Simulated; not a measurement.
# MgF2: response to strain

Aim: deform MgF2 (equal xx and yy strain of -2 %) and compute stress, forces and field gradients with LAPW, PAW and all-electron datasets made for the crystal.

Method: DFT LDA, scalar-relativistic.

### Step 1. The structure to begin with

The structure is tetragonal, space group P4_2/mnm (No. 136). The conventional cell has a = 4.621 Å, b = 4.621 Å, c = 3.016 Å, α = 90.00°, β = 90.00°, γ = 90.00°. Around Mg (site symmetry mmm) lie 6 F at 1.98 Å. F (site symmetry m2m) has 3 Mg at 1.98 Å as nearest neighbours.

As a file:

```
Mg F
1.0
     4.62130    0.00000    0.00000
     0.00000    4.62130    0.00000
     0.00000    0.00000    3.01590
Mg F
2 4
Direct
  0.00000 0.00000 0.00000
  0.50000 0.50000 0.50000
  0.30280 0.30280 0.00000
  0.19720 0.80280 0.50000
  0.69720 0.69720 0.00000
  0.80280 0.19720 0.50000
```

Atoms are numbered in the order of the input: Mg1, Mg2, F3, F4, F5, F6.

### Step 2. The deformed structure

Space group P4_2/mnm before, P4_2/mnm after.

### Step 3. All-electron LAPW

Input file input.yaml:

```yaml
crystal:
  lattice:
    - [4.528874, 0.0, 0.0]
    - [0.0, 4.528874, 0.0]
    - [0.0, 0.0, 3.0159]
  atoms:
    - { symbol: Mg, position: [0.0, 0.0, 0.0] }
    - { symbol: Mg, position: [0.5, 0.5, 0.5] }
    - { symbol: F, position: [0.3028, 0.3028, 0.0] }
    - { symbol: F, position: [0.1972, 0.8028, 0.5] }
    - { symbol: F, position: [0.6972, 0.6972, 0.0] }
    - { symbol: F, position: [0.8028, 0.1972, 0.5] }
kpoints:
  mp_grid: { grid: [5, 5, 7] }
  band_path:
    path:
      - [0.0, 0.0, 0.0]
      - [0.0, 0.5, 0.0]
      - [0.5, 0.5, 0.0]
      - [0.0, 0.0, 0.0]
      - [0.0, 0.0, 0.5]
      - [0.0, 0.5, 0.5]
      - [0.5, 0.5, 0.5]
      - [0.0, 0.0, 0.5]
      - [0.0, 0.5, 0.0]
    npoints: 5
scf:
  occupations: { method: fermi_dirac, width: 0.02 }
hamiltonian:
  xc: lda
  pseudopotentials: { kind: all_electron, lapw: { basis_error: 0.001 } }
output:
  forces: true
  stress: true
  eigenvalues: true
```

Run with:

```bash
dft run input.yaml --threads 2 --pin off --max-ram 8192MiB --backend cpu --events-out ev --progress --plain --runs-dir out
```

Output, cut to the lines that bear on the results:

```text
LAPW: plane waves up to 10.051 Å⁻¹, error target 1.0e-3 eV per atom; small_component_spin mean_spin; F in spheres of 0.957 Å, 7 of its electrons in bands, Dirac shells []; Mg in spheres of 0.982 Å, 10 of its electrons in bands, Dirac shells []
[...]
Pseudopotentials: kind: all_electron
Pseudopotential: Mg, LAPW, valence charge 10, Koelling and Harmon's equation, gaussian nucleus
Pseudopotential: F, LAPW, valence charge 7, Koelling and Harmon's equation, gaussian nucleus
Functional definition: SPW92
[...]
Crystal: 6 atoms, lattice volume = 61.858 Å³
Basis set: ecut = 384.9066858936781 eV, 1065 PW (Γ), exchange–correlation at level 2
Bands: 30, of which v1, the nominal top of the filled ones, is band 24 counted from 1 (23 counted from 0)
Symmetry: 16 space group operations
Space group: P42/mnm (ITA 136), of the structure as read, at distance tolerance 4.0e-5 Å
k-points: 24 of 175
[...]
SCF iter   1: F=—  HF=-21688.337652 eV  |F-HF|=—  |Δ(HF+E_count)|=         —  Δρ=7.21e-2  dr2=3.01e0  ethr=6.28e-3  ⟨swp⟩=2.1  Hψ=4777  notcnv=0
[...]
SCF iter   8: F=-21685.846603 eV  HF=-21685.846603 eV  |F-HF|=3.49e-10  |Δ(HF+E_count)|=   8.76e-8  Δρ=1.73e-6  dr2=2.83e-9  ethr=4.38e-10  ⟨swp⟩=2.1  Hψ=2019  notcnv=0
[...]
NSCF: frozen V_eff on 41 k-points
SCF converged after 8 iterations
Free energy (F): -21685.846603 eV
[...]
E sigma→0 (E₀):  -21685.846603 eV
Fermi energy:    5.973384 eV
[...]
--- Forces (eV/Å), atoms counted from 1 ---
  atom   1  Mg     0.00000000     0.00000000     0.00000000
  atom   2  Mg     0.00000000    -0.00000000     0.00000000
  atom   3  F      0.01219056     0.01219056     0.00000000
  atom   4  F     -0.01219056     0.01219056     0.00000000
  atom   5  F     -0.01219056    -0.01219056     0.00000000
  atom   6  F      0.01219056    -0.01219056     0.00000000
[...]
--- Stress (GPa, compression-positive) ---
        1.568169       0.000000       0.000000
        0.000000       1.568169       0.000000
        0.000000       0.000000       0.714494
  P = ⅓ Tr σ = 1.2836 GPa (12.836 kbar)
--- Band table (eV; the first three rows and the last of 24) ---
[...]
```

It took 11 s on 2 threads of Intel Xeon Platinum 8488C (Sapphire Rapids), shared host; peak memory 0.44 GiB.

Result: pressure 1.28 GPa; gap 7.14 eV, direct at Γ; largest force 0.017 eV/Å.

### Step 4. PAW with frozen cores

Input file input.yaml:

```yaml
crystal:
  lattice:
    - [4.528874, 0.0, 0.0]
    - [0.0, 4.528874, 0.0]
    - [0.0, 0.0, 3.0159]
  atoms:
    - { symbol: Mg, position: [0.0, 0.0, 0.0] }
    - { symbol: Mg, position: [0.5, 0.5, 0.5] }
    - { symbol: F, position: [0.3028, 0.3028, 0.0] }
    - { symbol: F, position: [0.1972, 0.8028, 0.5] }
    - { symbol: F, position: [0.6972, 0.6972, 0.0] }
    - { symbol: F, position: [0.8028, 0.1972, 0.5] }
kpoints:
  mp_grid: { grid: [5, 5, 7] }
scf:
  occupations: { method: fermi_dirac, width: 0.02 }
hamiltonian:
  xc: lda
  pseudopotentials: { kind: paw }
output:
  forces: true
  stress: true
  eigenvalues: true
  efg: { contact_densities: true }
```

Run with:

```bash
dft run input.yaml --threads 2 --pin off --max-ram 8192MiB --backend cpu --events-out ev --progress --plain --runs-dir out
```

Output:

```text
Engine: dft
Pseudopotentials: kind: paw
Pseudopotential: Mg, paw, valence charge 10, recommended cutoff 420 eV (normal)
Pseudopotential: F, paw, valence charge 7, recommended cutoff 420 eV (normal)
[... 1 set-up line as earlier in the session ...]
  exchange = slater_x
  correlation = pw_c
Crystal: 6 atoms, lattice volume = 61.858 Å³
Basis set: ecut = 420 eV, 1187 PW (Γ)
Bands: 30, of which v1, the nominal top of the filled ones, is band 24 counted from 1 (23 counted from 0)
[... 2 set-up lines as earlier in the session ...]
k-points: 24 of 175
Non-local potential: Mg, projectors of the file, l = 0: 3, l = 1: 2, l = 2: 1
Non-local potential: F, projectors of the file, l = 0: 2, l = 1: 2, l = 2: 1
PAW form: soft (Blöchl's): semilocal exchange-correlation on the pseudo side does not see the compensation charge
PAW frozen core: Mg, regenerated for the run's functional, and the local potential with it (the file was generated under x = pbe(κ = 0.804, μ = 0.2195149727645171), c = pbe(β = 0.06672455060314922))
PAW frozen core: F, regenerated for the run's functional, and the local potential with it (the file was generated under x = pbe(κ = 0.804, μ = 0.2195149727645171), c = pbe(β = 0.06672455060314922))
PAW one-centre angular grid: Mg, 110 points (default); XC on 64 Gauss nodes
PAW one-centre angular grid: F, 110 points (default); XC on 64 Gauss nodes
Initial density: superposition of atomic densities (neutral atoms: chi_scale 0, normalization atom), corrected by the library's trained network
Initial wavefunctions: pseudopotential atomic-orbital guess
Functional: x = slater, c = lda
SCF iter   1: F=—  HF=-6988.754093 eV  |F-HF|=—  |Δ(HF+E_count)|=         —  Δρ=2.20e-2  dr2=2.00e-1  ethr=1.77e-3  ⟨swp⟩=6.0  Hψ=3314  notcnv=0
preconditioner: auto → Resta (q_TF=auto, 2.615 Å⁻¹)  ε∞=2.9  [insulator: Δε(μ)=6.905 eV  Ē_g=19.597 eV  σ=0.020 eV  W_gap=1.00  n_scr=18 (ndim 8)  ℏωp=26.7 eV  f_vac=0.075  D(μ)=0.00/eV (n_scr^D=0)  ε∞_Penn≈2.9]
SCF iter   2: F=—  HF=-6988.684874 eV  |F-HF|=—  |Δ(HF+E_count)|=   6.92e-2  Δρ=5.03e-3  dr2=4.68e-3  ethr=4.16e-4  ⟨swp⟩=2.0  Hψ=1290  notcnv=0  defer=38
SCF iter   3: F=—  HF=-6988.682569 eV  |F-HF|=—  |Δ(HF+E_count)|=   2.30e-3  Δρ=2.16e-3  dr2=1.44e-3  ethr=9.74e-6  ⟨swp⟩=2.0  Hψ=1364  notcnv=0  defer=14
automatic band count: iteration 3 solves 29 bands in place of 30: the levels show a gap, and the empty bands left out lie too high to hold charge; the band table lists the bands solved (type scf.n_extra_bands for more)
SCF iter   4: F=—  HF=-6988.682083 eV  |F-HF|=—  |Δ(HF+E_count)|=   4.86e-4  Δρ=3.55e-4  dr2=4.28e-5  ethr=3.00e-6  ⟨swp⟩=2.2  Hψ=1214  notcnv=0  defer=14
SCF iter   5: F=—  HF=-6988.682077 eV  |F-HF|=—  |Δ(HF+E_count)|=   5.88e-6  Δρ=4.45e-5  dr2=4.32e-7  ethr=8.91e-8  ⟨swp⟩=2.2  Hψ=1212  notcnv=0  defer=14
SCF iter   6: F=-6988.682077 eV  HF=-6988.682077 eV  |F-HF|=3.87e-8  |Δ(HF+E_count)|=   2.42e-7  Δρ=8.06e-6  dr2=2.09e-8  ethr=2.08e-10  ⟨swp⟩=6.8  Hψ=2946  notcnv=0
SCF 1 converged in 6 iterations: F = -6988.682077 eV  dr2 = 2.09e-8
SCF converged after 6 iterations
Free energy (F): -6988.682077 eV
Harris-Foulkes:  -6988.682077 eV  (|F-HF|=3.87e-8)
Internal energy: -6988.682077 eV  (E = F + TS)
E sigma→0 (E₀):  -6988.682077 eV
Fermi energy:    6.152511 eV
--- Per-component energies (eV) ---
  E_band       = -803.741250
  E_kinetic    = 983.354956
  E_local      = -5201.379682  (includes V_loc(G=0)·N_el)
  E_nonlocal   = 495.069571
  E_hartree    = 1863.927143
  E_xc         = -373.217355
  E_vxc        = -483.573945  (∫ρ·V_xc dr)
  E_paw        = -1293.245178  (= ΣΔE_a)
  E_vpaw       = -325.070020  (= ΣTr[D̂ρ^β])
  E_aug_tail   = 0.007884  (compensation charges beyond the density's cutoff)
  E_ewald      = -3463.953381
  E_core_change = 0.753966  (= ΣΔE_core)
  E_smearing   = -0.000000  (= −TS)
  E_closure    = 0.000000  (closes the sum)
  Σ components = -6988.682077   (vs F -6988.682077, Δ=0.00e0)
--- Forces (eV/Å), atoms counted from 1 ---
  atom   1  Mg     0.00000000    -0.00000000     0.00000000
  atom   2  Mg     0.00000000     0.00000000     0.00000000
  atom   3  F      0.01342876     0.01342876     0.00000000
  atom   4  F     -0.01342876     0.01342876     0.00000000
  atom   5  F     -0.01342876    -0.01342876     0.00000000
  atom   6  F      0.01342876    -0.01342876     0.00000000
  max |Σ_I F_I| component: 3.47e-18 eV/Å
--- Stress (GPa, compression-positive) ---
        1.428047       0.000000       0.000000
        0.000000       1.428047       0.000000
        0.000000       0.000000       0.533035
  P = ⅓ Tr σ = 1.1297 GPa (11.297 kbar)
--- PAW observables at the nuclei: V_zz in 10²¹ V/m², potentials from the cell's mean, atoms counted from 1 ---
  atom   1  Mg V_zz =    +0.820959   η = 0.1373   by run symmetry: allowed
            electrostatic potential = -1100.526440 V   contact ρ = 7712.712898 e/Å³
  atom   2  Mg V_zz =    +0.820959   η = 0.1373   by run symmetry: allowed
            electrostatic potential = -1100.526440 V   contact ρ = 7712.712898 e/Å³
  atom   3  F  V_zz =    -4.629504   η = 0.2694   by run symmetry: allowed
            electrostatic potential = -736.031402 V   contact ρ = 3083.027467 e/Å³
  atom   4  F  V_zz =    -4.629504   η = 0.2694   by run symmetry: allowed
            electrostatic potential = -736.031402 V   contact ρ = 3083.027467 e/Å³
  atom   5  F  V_zz =    -4.629504   η = 0.2694   by run symmetry: allowed
            electrostatic potential = -736.031402 V   contact ρ = 3083.027467 e/Å³
  atom   6  F  V_zz =    -4.629504   η = 0.2694   by run symmetry: allowed
            electrostatic potential = -736.031402 V   contact ρ = 3083.027467 e/Å³
--- Band table (eV; the first three rows and the last of 24) ---
  k-point 0: bands = ["-67.1657", "-67.1643", "-34.6318", "-34.6318", "-34.6022", "-34.6022", "-34.5991", "-34.5940", "-18.0280", "-17.0173", "-17.0173", "-16.9492", "-1.7936", "-0.2336", "0.3348", "0.3348", "0.4991", "0.5603", "1.2475", "1.2475", "1.8182", "2.2491", "2.2491", "2.5738", "9.7306", "14.7729", "14.7729", "16.0918", "17.0134"]
  k-point 1: bands = ["-67.1651", "-67.1638", "-34.6287", "-34.6287", "-34.6095", "-34.6050", "-34.6021", "-34.6021", "-17.9384", "-17.0051", "-17.0051", "-16.9598", "-1.6567", "-0.0830", "0.2946", "0.3961", "0.3961", "0.4823", "1.0669", "1.0669", "1.4160", "2.1719", "2.1719", "2.4602", "10.3459", "15.2369", "15.2369", "16.3723", "17.0412"]
  k-point 2: bands = ["-67.1636", "-67.1627", "-34.6327", "-34.6297", "-34.6213", "-34.6213", "-34.6024", "-34.6024", "-17.7035", "-17.0156", "-16.9775", "-16.9775", "-1.2941", "-0.0837", "0.1890", "0.3376", "0.4200", "0.4200", "0.6484", "0.8446", "0.8446", "1.9580", "1.9580", "2.1197", "11.8155", "16.3206", "16.3206", "16.4017", "17.1697"]
  k-point 23: bands = ["-67.1622", "-67.1621", "-34.6510", "-34.6503", "-34.6144", "-34.6140", "-34.6041", "-34.6036", "-17.2376", "-17.2058", "-17.0178", "-17.0076", "-1.4063", "-1.3400", "-0.6556", "-0.6398", "0.6687", "0.9881", "1.0963", "1.3313", "1.8099", "1.8750", "2.0082", "2.0444", "15.0787", "15.7601", "16.0388", "16.4427", "17.4161"]
```

Run time: 1.2 s. Hardware: 2 threads of Intel Xeon Platinum 8488C (Sapphire Rapids), shared host; peak memory 0.38 GiB.

This run gives: pressure 1.13 GPa; gap on the k mesh 7.16 eV (an odd mesh misses the zone boundary); largest force 0.019 eV/Å; Vzz Mg1 0.82 (η = 0.14), F3 -4.63 (η = 0.27) (10²¹ V/m²).

### Step 5. All-electron PAW on datasets made for the crystal

input.yaml: that of step 4 with these lines changed.

```diff
@@ -18,3 +18,3 @@
   xc: lda
-  pseudopotentials: { kind: paw }
+  pseudopotentials: { kind: all_electron, datasets: crystal }
 output:
```

Run with:

```bash
dft run input.yaml --threads 2 --pin off --max-ram 8192MiB --backend cpu --events-out ev --progress --plain --runs-dir out
```

Output:

```text
hamiltonian.pseudopotentials.datasets: crystal makes datasets for this crystal and solves the spheres of its atoms anew in each pass: cutoff 420.0 eV, the density's 1680.0 eV; for an error of 0.50 meV an atom under PBE, 3.0 meV for the cell; an energy difference from a run of another recipe may be off by several times the error for the cell, under r2SCAN by more, where some 0.1 meV an atom stays at smaller errors; F in spheres of 0.953 Å, 7 of its electrons in bands; Mg in spheres of 0.979 Å, 10 of its electrons in bands
[... 2 set-up lines as earlier in the session ...]
Pseudopotential: Mg, paw, valence charge 10, recommended cutoff 420 eV (normal), Koelling and Harmon's equation, gaussian nucleus
Pseudopotential: F, paw, valence charge 7, recommended cutoff 420 eV (normal), Koelling and Harmon's equation, gaussian nucleus
[... 3 set-up lines as earlier in the session ...]
Crystal: 6 atoms, lattice volume = 61.858 Å³
Basis set: ecut = 420 eV, 1187 PW (Γ)
Bands: 30, of which v1, the nominal top of the filled ones, is band 24 counted from 1 (23 counted from 0)
[... 2 set-up lines as earlier in the session ...]
k-points: 24 of 175
Non-local potential: Mg, projectors of the file, l = 0: 2, l = 1: 2
Non-local potential: F, projectors of the file, l = 0: 2, l = 1: 2
[... 1 set-up line as earlier in the session ...]
PAW one-centre angular grid: Mg, 110 points (default); XC on its mesh's 1901 points in the sphere
PAW one-centre angular grid: F, 110 points (default); XC on its mesh's 1913 points in the sphere
Initial density: superposition of atomic densities (neutral atoms: chi_scale 0, normalization atom)
[... 2 set-up lines as earlier in the session ...]
iter 1 solved again at ethr=1.42e-2 eV; its pass at ethr=1.00e-1 eV (dr2=6.83e0 eV) is discarded
SCF iter   1: F=—  HF=-21687.995694 eV  |F-HF|=—  |Δ(HF+E_count)|=         —  Δρ=1.13e-1  dr2=6.73e0  ethr=1.42e-2  ⟨swp⟩=3.0  Hψ=3689  notcnv=0
preconditioner: auto → Resta (q_TF=auto, 2.615 Å⁻¹)  ε∞=2.6  [insulator: Δε(μ)=8.729 eV  Ē_g=21.114 eV  σ=0.020 eV  W_gap=1.00  n_scr=18 (ndim 8)  ℏωp=26.7 eV  f_vac=0.000  D(μ)=0.00/eV (n_scr^D=0)  ε∞_Penn≈2.6]
iter 2 solved again at ethr=6.28e-4 eV; its pass at ethr=1.40e-2 eV (dr2=3.02e-1 eV) is discarded
SCF iter   2: F=—  HF=-21685.971363 eV  |F-HF|=—  |Δ(HF+E_count)|=    2.02e0  Δρ=3.25e-2  dr2=3.02e-1  ethr=6.28e-4  ⟨swp⟩=3.1  Hψ=3300  notcnv=0  defer=10
SCF iter   3: F=—  HF=-21685.871749 eV  |F-HF|=—  |Δ(HF+E_count)|=   9.96e-2  Δρ=1.61e-2  dr2=1.27e-1  ethr=6.28e-4  ⟨swp⟩=2.3  Hψ=1447  notcnv=0  defer=7
SCF iter   4: F=—  HF=-21685.844432 eV  |F-HF|=—  |Δ(HF+E_count)|=   2.73e-2  Δρ=3.09e-3  dr2=2.22e-3  ethr=2.64e-4  ⟨swp⟩=2.9  Hψ=1698  notcnv=0  defer=10
SCF iter   5: F=—  HF=-21685.848711 eV  |F-HF|=—  |Δ(HF+E_count)|=   4.28e-3  Δρ=3.39e-4  dr2=1.67e-5  ethr=4.62e-6  ⟨swp⟩=3.5  Hψ=1972  notcnv=0  defer=13
SCF iter   6: F=—  HF=-21685.848722 eV  |F-HF|=—  |Δ(HF+E_count)|=   1.09e-5  Δρ=1.13e-4  dr2=3.91e-6  ethr=3.49e-8  ⟨swp⟩=3.2  Hψ=1489  notcnv=0  defer=5
SCF iter   7: F=—  HF=-21685.848722 eV  |F-HF|=—  |Δ(HF+E_count)|=   1.27e-7  Δρ=2.41e-5  dr2=2.64e-7  ethr=8.15e-9  ⟨swp⟩=3.2  Hψ=1610  notcnv=0  defer=4
SCF iter   8: F=-21685.848722 eV  HF=-21685.848722 eV  |F-HF|=3.48e-9  |Δ(HF+E_count)|=   1.49e-7  Δρ=6.91e-6  dr2=2.45e-8  ethr=5.49e-10  ⟨swp⟩=3.2  Hψ=1746  notcnv=0  defer=3
SCF 1 converged in 8 iterations: F = -21685.848725 eV  dr2 = 2.45e-8
  Residual-converged pass: ⟨swp⟩=2.8  Hψ=1330  notcnv=0  max |occ|·‖R‖ = 6.6e-6 eV (tolerance 6.7e-6 eV)  dr2=2.47e-8  dr2_onsite=6.93e-9  max |Δocc| = 0.0e0
SCF converged after 8 iterations
Free energy (F): -21685.848725 eV
Harris-Foulkes:  -21685.848725 eV  (|F-HF|=3.48e-9)
Internal energy: -21685.848725 eV  (E = F + TS)
E sigma→0 (E₀):  -21685.848725 eV
Past the cutoff: the bands carry plane waves up to 1.75 times it, of which those up to 1.5 times it add -0.000180 eV an atom, each by itself; the spheres take 0.000286 eV an atom off the energy for waves past 1.75 times it
By the cutoff:   a pressure is off by up to 0.009 GPa (1.2 times the spheres' own share and the shells' term, over an atom's volume, and 0.004 GPa: a bound that held against runs at twice the plane waves)
Past the cutoffs: a stress includes 0.0003 GPa for waves and charges beyond them, in addition to the slope of what the spheres take
In the spheres:  the bands' charges fall short by 2.1e-7 e at most (sound up to 1e-3)
Fermi energy:    5.973320 eV
--- Per-component energies (eV) ---
  The terms above E_closure are by the made datasets' own strengths, without shells solved beside the bands.
--- Forces (eV/Å), atoms counted from 1 ---
  atom   1  Mg     0.00000000    -0.00000000     0.00000000
  atom   2  Mg     0.00000000     0.00000000     0.00000000
  atom   3  F      0.01217280     0.01217280     0.00000000
  atom   4  F     -0.01217280     0.01217280     0.00000000
  atom   5  F     -0.01217280    -0.01217280     0.00000000
  atom   6  F      0.01217280    -0.01217280     0.00000000
  max |Σ_I F_I| component: 5.20e-18 eV/Å
--- Stress (GPa, compression-positive) ---
        1.566907       0.000000       0.000000
        0.000000       1.566907       0.000000
        0.000000       0.000000       0.711128
  P = ⅓ Tr σ = 1.2816 GPa (12.816 kbar)
--- PAW observables at the nuclei: V_zz in 10²¹ V/m², potentials from the cell's mean, atoms counted from 1 ---
  atom   1  Mg V_zz =    +0.859704   η = 0.1258   by run symmetry: allowed
            electrostatic potential = -1098.582014 V   contact ρ = 7716.988437 e/Å³
  atom   2  Mg V_zz =    +0.859704   η = 0.1258   by run symmetry: allowed
            electrostatic potential = -1098.582014 V   contact ρ = 7716.988437 e/Å³
  atom   3  F  V_zz =    -4.580406   η = 0.2687   by run symmetry: allowed
            electrostatic potential = -733.970009 V   contact ρ = 3084.013450 e/Å³
  atom   4  F  V_zz =    -4.580406   η = 0.2687   by run symmetry: allowed
            electrostatic potential = -733.970009 V   contact ρ = 3084.013450 e/Å³
  atom   5  F  V_zz =    -4.580406   η = 0.2687   by run symmetry: allowed
            electrostatic potential = -733.970009 V   contact ρ = 3084.013450 e/Å³
  atom   6  F  V_zz =    -4.580406   η = 0.2687   by run symmetry: allowed
            electrostatic potential = -733.970009 V   contact ρ = 3084.013450 e/Å³
--- Band table (eV; the first three rows and the last of 24) ---
  k-point 0: bands = ["-67.3265", "-67.3250", "-34.7848", "-34.7848", "-34.7566", "-34.7566", "-34.7539", "-34.7488", "-18.1936", "-17.1882", "-17.1882", "-17.1193", "-1.9623", "-0.4066", "0.1652", "0.1652", "0.3300", "0.3926", "1.0782", "1.0782", "1.6506", "2.0808", "2.0808", "2.4032", "9.5429", "14.5946", "14.5946"]
  k-point 1: bands = ["-67.3258", "-67.3245", "-34.7817", "-34.7817", "-34.7643", "-34.7598", "-34.7565", "-34.7565", "-18.1046", "-17.1760", "-17.1760", "-17.1302", "-1.8253", "-0.2559", "0.1254", "0.2267", "0.2267", "0.3148", "0.8979", "0.8979", "1.2480", "2.0033", "2.0033", "2.2894", "10.1601", "15.0602", "15.0602"]
  k-point 2: bands = ["-67.3243", "-67.3234", "-34.7876", "-34.7846", "-34.7743", "-34.7743", "-34.7568", "-34.7568", "-17.8713", "-17.1863", "-17.1483", "-17.1483", "-1.4623", "-0.2530", "0.0214", "0.1655", "0.2504", "0.2504", "0.4787", "0.6766", "0.6766", "1.7891", "1.7891", "1.9487", "11.6334", "16.1477", "16.1477"]
  k-point 23: bands = ["-67.3228", "-67.3228", "-34.8061", "-34.8053", "-34.7670", "-34.7665", "-34.7588", "-34.7584", "-17.4078", "-17.3762", "-17.1884", "-17.1783", "-1.5754", "-1.5092", "-0.8264", "-0.8106", "0.5010", "0.8200", "0.9289", "1.1635", "1.6389", "1.7041", "1.8384", "1.8745", "14.9015", "15.5828", "15.8638"]
```

Wall time 4.6 s (2 threads of Intel Xeon Platinum 8488C (Sapphire Rapids), shared host); peak memory 0.61 GiB.

This run gives: pressure 1.28 GPa; gap on the k mesh 7.14 eV (an odd mesh misses the zone boundary); largest force 0.017 eV/Å; Vzz Mg1 0.86 (η = 0.13), F3 -4.58 (η = 0.27) (10²¹ V/m²).

### Step 6. Stress and forces compared

Stress (GPa, compression positive):

```
          method    xx    yy    zz    yz    xz    xy
            LAPW  1.57  1.57  0.71  0.00  0.00  0.00
             PAW  1.43  1.43  0.53  0.00  0.00  0.00
crystal datasets  1.57  1.57  0.71  0.00  0.00  0.00
```

Forces (eV/Å):

```
atom  LAPW x  LAPW y  LAPW z   PAW x   PAW y  PAW z  crystal datasets x  crystal datasets y  crystal datasets z
 Mg1   0.000   0.000   0.000   0.000   0.000  0.000               0.000               0.000               0.000
 Mg2   0.000   0.000   0.000   0.000   0.000  0.000               0.000               0.000               0.000
  F3   0.012   0.012   0.000   0.013   0.013  0.000               0.012               0.012               0.000
  F4  -0.012   0.012   0.000  -0.013   0.013  0.000              -0.012               0.012               0.000
  F5  -0.012  -0.012   0.000  -0.013  -0.013  0.000              -0.012              -0.012               0.000
  F6   0.012  -0.012   0.000   0.013  -0.013  0.000               0.012              -0.012               0.000
```

| method | pressure (GPa) | gap on the k mesh (eV) | largest force (eV/Å) | Vzz Mg1 (10²¹ V/m²) | Vzz F3 (10²¹ V/m²) | SCF cycles, all passes |
| --- | --- | --- | --- | --- | --- | --- |
| LAPW | 1.28 | 7.14 | 0.017 | – | – | 8 |
| PAW | 1.13 | 7.16 | 0.019 | 0.82 | -4.63 | 6 |
| crystal datasets | 1.28 | 7.14 | 0.017 | 0.86 | -4.58 | 8 |

### Step 7. Outcome

| quantity | value |
| --- | --- |
| pressure | LAPW 1.28, PAW 1.13, crystal datasets 1.28 GPa |
| largest shear or deviatoric stress (LAPW) | 0.57 GPa |

The largest part of the stress beyond the pressure is 0.57 GPa in size, in the zz component; the atoms are carried along and not relaxed. No run of the undeformed cell stands beside it, so the pressure holds what the given cell had before the change. PAW: stress within 0.18 GPa of LAPW. Crystal datasets: stress within 0.01 GPa of LAPW.
